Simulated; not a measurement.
# LiBeSb: the band gap up the ladder of functionals

An exercise on one series of results from a longer session: the logs are not shown, and one member is left open.

Program: an electronic-structure code. PAW datasets, plane waves. Calculated at 0 K for a non-magnetic cell.

## Starting point

The cell was relaxed beforehand with r2SCAN.

Space group P6_3mc (No. 186), hexagonal; conventional cell a = 4.163 Å, c = 6.769 Å, 16.93 Å³ an atom. Li has 3 Be at 2.60 Å and 3 Sb at 2.88 Å; Be has 4 Sb at 2.53–2.60 Å and 3 Li at 2.60 Å; Sb has 4 Be at 2.53–2.60 Å and 3 Li at 2.88 Å.

The structure in full:

```
Li Be Sb
1.0
     4.16270    0.00000    0.00000
    -2.08135    3.60501    0.00000
     0.00000    0.00000    6.76904
Li Be Sb
2 2 2
Direct
  0.00000 0.00000 0.15447
  0.00000 0.00000 0.65447
  0.33333 0.66667 0.00603
  0.66667 0.33333 0.50603
  0.33333 0.66667 0.38951
  0.66667 0.33333 0.88951
```

Set-up of the first run:

File input.yaml:

```yaml
crystal:
  lattice:
    - [4.1627016644, 0.0, 0.0]
    - [-2.0813508322, 3.6050053897, 0.0]
    - [0.0, 0.0, 6.7690431596]
  atoms:
    - { symbol: Li, position: [0.0, 0.0, 0.1544653593] }
    - { symbol: Li, position: [0.0, 0.0, 0.6544653593] }
    - { symbol: Be, position: [0.3333333333, 0.6666666667, 0.0060253962] }
    - { symbol: Be, position: [0.6666666667, 0.3333333333, 0.5060253962] }
    - { symbol: Sb, position: [0.3333333333, 0.6666666667, 0.3895092446] }
    - { symbol: Sb, position: [0.6666666667, 0.3333333333, 0.8895092446] }
kpoints:
  mp_grid: { grid: [12, 12, 4] }
  band_path:
    path:
      - [[0.0, 0.0, 0.0], [0.5, 2.094691107118e-17, -1.498993362551e-34], [0.3333333333333, 0.3333333333333, -2.699738966638e-34], [0.0, 0.0, 0.0], [5.129062519463e-52, 4.64708580238e-51, 0.5], [0.5, 2.094691107118e-17, 0.5], [0.3333333333333, 0.3333333333333, 0.5], [5.129062519463e-52, 4.64708580238e-51, 0.5]]
      - [[0.5, 2.094691107118e-17, 0.5], [0.5, 2.094691107118e-17, -1.498993362551e-34]]
      - [[0.3333333333333, 0.3333333333333, 0.5], [0.3333333333333, 0.3333333333333, -2.699738966638e-34]]
    npoints: 10
hamiltonian:
  xc: pbe
scf:
  occupations: { method: fermi_dirac, width: 0.02 }
  n_extra_bands: 5
output:
  forces: true
  stress: true
  eigenvalues: true
```

Started as:

```sh
$ dft run input.yaml --threads 2 --pin off --max-ram 29491MiB --backend cpu --events-out ev --progress --plain --runs-dir out
```

Steps of the session up to this table: PBE band path; r2SCAN; Single point with HSE06; PBE+SOC at the same geometry; PBE0 at the same geometry; Single point with LDA; Single point with DDH-PBE0; r2SCANh at the same geometry.

One of the session's tables, all rows but one given; the rest of the session is left out.

| level | gap (eV) |
| --- | --- |
| PBE | 0.87 |
| r2SCAN | 1.13 |
| HSE06 | ? |
| PBE+SOC | 0.68 |
| PBE0 | 1.96 |
| LDA | 0.93 |
| DDH-PBE0 | 1.19 |
| r2SCANh | 1.52 |

Q: Estimate the row for HSE06 from the others.

As computed: gap (eV): 1.33. In the column «gap (eV)» it lies between DDH-PBE0 (1.19) and r2SCANh (1.52).

Meshes: PBE 12×12×4, r2SCAN 12×12×4, HSE06 6×6×2, PBE+SOC 12×12×4, PBE0 6×6×2, LDA 12×12×4, DDH-PBE0 6×6×2, r2SCANh 6×6×2

In words: The gap runs from 0.68 eV (PBE+SOC) to 1.96 eV (PBE0). Against HSE06, PBE is short by 0.46 eV, at 65 % of it, and r2SCAN 85 %. PBE0 lies 0.63 eV above HSE06, which differs from it by screening the long-range exchange.

Caveats from the session: Warnings in the runs' records: stress exchange threshold loose, stress scf threshold loose.

Run times: 8 timed runs behind this (inputs of 6 atoms) took 7.6 s to 3.5 min of wall time each (median 39 s), on 2 threads of AMD EPYC 7R13 (Zen 3), plus one NVIDIA H100 GPU for 5 of the runs. For example: LDA single point, 7.6 s on 2 threads; PBE band structure, 11 s on 2 threads; r2SCAN single point, 16 s on 2 threads; HSE06 single point, 41 s on one NVIDIA H100 GPU, with 2 threads; PBE0 single point, 47 s on one NVIDIA H100 GPU, with 2 threads; r2SCANh single point, 1.7 min on one NVIDIA H100 GPU, with 2 threads. Each time covers all that its run computed. The hosts were shared, so the times are rough. The program was a development build.
